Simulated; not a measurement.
## Two inputs for AgBr with a Br vacancy

This input was run with an electronic-structure code:

```yaml
crystal:
  lattice:
    - [0.0, 8.61045, 8.61045]
    - [8.61045, 0.0, 8.61045]
    - [8.61045, 8.61045, 0.0]
  atoms:
    - { symbol: Ag, position: [0.0, 0.0, 0.0] }
    - { symbol: Ag, position: [0.0, 0.0, 0.3333333333] }
    - { symbol: Ag, position: [0.0, 0.0, 0.6666666667] }
    - { symbol: Ag, position: [0.0, 0.3333333333, 0.0] }
    - { symbol: Ag, position: [0.0, 0.3333333333, 0.3333333333] }
    - { symbol: Ag, position: [0.0, 0.3333333333, 0.6666666667] }
    - { symbol: Ag, position: [0.0, 0.6666666667, 0.0] }
    - { symbol: Ag, position: [0.0, 0.6666666667, 0.3333333333] }
    - { symbol: Ag, position: [0.0, 0.6666666667, 0.6666666667] }
    - { symbol: Ag, position: [0.3333333333, 0.0, 0.0] }
    - { symbol: Ag, position: [0.3333333333, 0.0, 0.3333333333] }
    - { symbol: Ag, position: [0.3333333333, 0.0, 0.6666666667] }
    - { symbol: Ag, position: [0.3333333333, 0.3333333333, 0.0] }
    - { symbol: Ag, position: [0.3333333333, 0.3333333333, 0.3333333333] }
    - { symbol: Ag, position: [0.3333333333, 0.3333333333, 0.6666666667] }
    - { symbol: Ag, position: [0.3333333333, 0.6666666667, 0.0] }
    - { symbol: Ag, position: [0.3333333333, 0.6666666667, 0.3333333333] }
    - { symbol: Ag, position: [0.3333333333, 0.6666666667, 0.6666666667] }
    - { symbol: Ag, position: [0.6666666667, 0.0, 0.0] }
    - { symbol: Ag, position: [0.6666666667, 0.0, 0.3333333333] }
    - { symbol: Ag, position: [0.6666666667, 0.0, 0.6666666667] }
    - { symbol: Ag, position: [0.6666666667, 0.3333333333, 0.0] }
    - { symbol: Ag, position: [0.6666666667, 0.3333333333, 0.3333333333] }
    - { symbol: Ag, position: [0.6666666667, 0.3333333333, 0.6666666667] }
    - { symbol: Ag, position: [0.6666666667, 0.6666666667, 0.0] }
    - { symbol: Ag, position: [0.6666666667, 0.6666666667, 0.3333333333] }
    - { symbol: Ag, position: [0.6666666667, 0.6666666667, 0.6666666667] }
    - { symbol: Br, position: [0.1666666667, 0.1666666667, 0.5] }
    - { symbol: Br, position: [0.1666666667, 0.1666666667, 0.8333333333] }
    - { symbol: Br, position: [0.1666666667, 0.5, 0.1666666667] }
    - { symbol: Br, position: [0.1666666667, 0.5, 0.5] }
    - { symbol: Br, position: [0.1666666667, 0.5, 0.8333333333] }
    - { symbol: Br, position: [0.1666666667, 0.8333333333, 0.1666666667] }
    - { symbol: Br, position: [0.1666666667, 0.8333333333, 0.5] }
    - { symbol: Br, position: [0.1666666667, 0.8333333333, 0.8333333333] }
    - { symbol: Br, position: [0.5, 0.1666666667, 0.1666666667] }
    - { symbol: Br, position: [0.5, 0.1666666667, 0.5] }
    - { symbol: Br, position: [0.5, 0.1666666667, 0.8333333333] }
    - { symbol: Br, position: [0.5, 0.5, 0.1666666667] }
    - { symbol: Br, position: [0.5, 0.5, 0.5] }
    - { symbol: Br, position: [0.5, 0.5, 0.8333333333] }
    - { symbol: Br, position: [0.5, 0.8333333333, 0.1666666667] }
    - { symbol: Br, position: [0.5, 0.8333333333, 0.5] }
    - { symbol: Br, position: [0.5, 0.8333333333, 0.8333333333] }
    - { symbol: Br, position: [0.8333333333, 0.1666666667, 0.1666666667] }
    - { symbol: Br, position: [0.8333333333, 0.1666666667, 0.5] }
    - { symbol: Br, position: [0.8333333333, 0.1666666667, 0.8333333333] }
    - { symbol: Br, position: [0.8333333333, 0.5, 0.1666666667] }
    - { symbol: Br, position: [0.8333333333, 0.5, 0.5] }
    - { symbol: Br, position: [0.8333333333, 0.5, 0.8333333333] }
    - { symbol: Br, position: [0.8333333333, 0.8333333333, 0.1666666667] }
    - { symbol: Br, position: [0.8333333333, 0.8333333333, 0.5] }
    - { symbol: Br, position: [0.8333333333, 0.8333333333, 0.8333333333] }
  symmetry: { detect: false }
total_charge: 1
kpoints:
  mp_grid: { grid: [2, 2, 2] }
scf:
  occupations: { method: fermi_dirac, width: 0.01 }
hamiltonian:
  xc: revpbe
  pseudopotentials: { kind: paw }
output:
  forces: true
  stress: true
  populations: true
  efg: { quadrupole_moments_barn: { Br: 0.2579 }, contact_densities: true }
basis:
  xc_grid: 4
```

```sh
dft run input.yaml --threads 4 --pin off --max-ram 8192MiB --backend cpu --events-out ev --progress --plain --runs-dir out
```

It converged. Of its output the block on the nuclei alone is shown, without the SCF iterations, energies, forces and stress (one atom of each set):

```
--- PAW observables at the nuclei: V_zz in 10²¹ V/m², potentials from the cell's mean, atoms counted from 1 ---
  atom   1  Ag V_zz =    +0.022016   η = 0.0002   by run symmetry: not_imposed
            electrostatic potential = -7476.183621 V   contact ρ = 948772.700211 e/Å³
  atom   2  Ag V_zz =    +4.997280   η = 0.0000   by run symmetry: not_imposed
            electrostatic potential = -7475.869177 V   contact ρ = 948773.746956 e/Å³
  atom   6  Ag V_zz =    -0.523045   η = 0.6469   by run symmetry: not_imposed
            electrostatic potential = -7476.166877 V   contact ρ = 948772.758834 e/Å³
  atom  27  Ag V_zz =    -0.000002   η = 0.7064   by run symmetry: not_imposed
            electrostatic potential = -7476.252947 V   contact ρ = 948772.285159 e/Å³
  atom  28  Br V_zz =    +5.170469   η = 0.1588   by run symmetry: not_imposed   C_q = +32.2430 MHz
            electrostatic potential = -4909.616983 V   contact ρ = 293373.296364 e/Å³
  atom  31  Br V_zz =    -0.499407   η = 0.0000   by run symmetry: not_imposed   C_q = -3.1143 MHz
            electrostatic potential = -4909.818218 V   contact ρ = 293372.753841 e/Å³
  atom  41  Br V_zz =    -0.460528   η = 0.0000   by run symmetry: not_imposed   C_q = -2.8718 MHz
            electrostatic potential = -4909.842601 V   contact ρ = 293372.804698 e/Å³
```

Task: Can these gradients be trusted, and how do they compare with a run on standard settings?

Result: As results of these settings, within the limits told below. Against the standard input the change is `crystal.symmetry`: not typed → {detect: false}; `hamiltonian.xc`: pbe → revpbe; `basis.xc_grid`: not typed → 4. A site carries the number of its first atom; V_zz in 10²¹ V/m².

```
site  atom  V_zz standard  η standard  V_zz here  η here
 Ag1     1          0.022        0.00      0.022    0.00
 Ag2     2           4.88        0.00       5.00    0.00
 Ag6     6          -0.53        0.66      -0.52    0.65
Br28    28           5.27        0.15       5.17    0.16
Br31    31          -0.50        0.00      -0.50    0.00
Br41    41          -0.50        0.00      -0.46    0.00
```

The largest change of V_zz is on Ag2, from 4.88 to 5.00. In per cent, |V_zz| changes by -1 to +2 on Ag, -8 to -1 on Br (all sites that start above 0.5). Sites with |V_zz| of 0.02 or less aren't listed. SCF iterations: 9 and 9. New warnings: slots ram shed.

On the reference run: The defect repeats with the cell of 53 atoms, so it feels its images: sites between two images don't show the values beside a lone defect, and zeros or small values of η there can come from the images' arrangement. A uniform background compensates the cell's charge. Without spin–orbit coupling (the program notes it for Ag) the gradients can shift by some per cent, and by up to a factor of two, as the program warns. With a gap of 0.4 eV on this mesh, small gradients can still move by 0.1 × 10²¹ V/m² or more as the k-mesh gets denser. The neighbours have not yet relaxed around the defect (largest force 0.32 eV/Å), so a real crystal will differ.

Of two timed runs behind this (inputs of 53 atoms), the shorter took 29 s of wall time and the longer 1.7 min, on 4 threads of Intel Xeon 6975P-C (Granite Rapids). The hosts were shared with other jobs. The program was a development build.
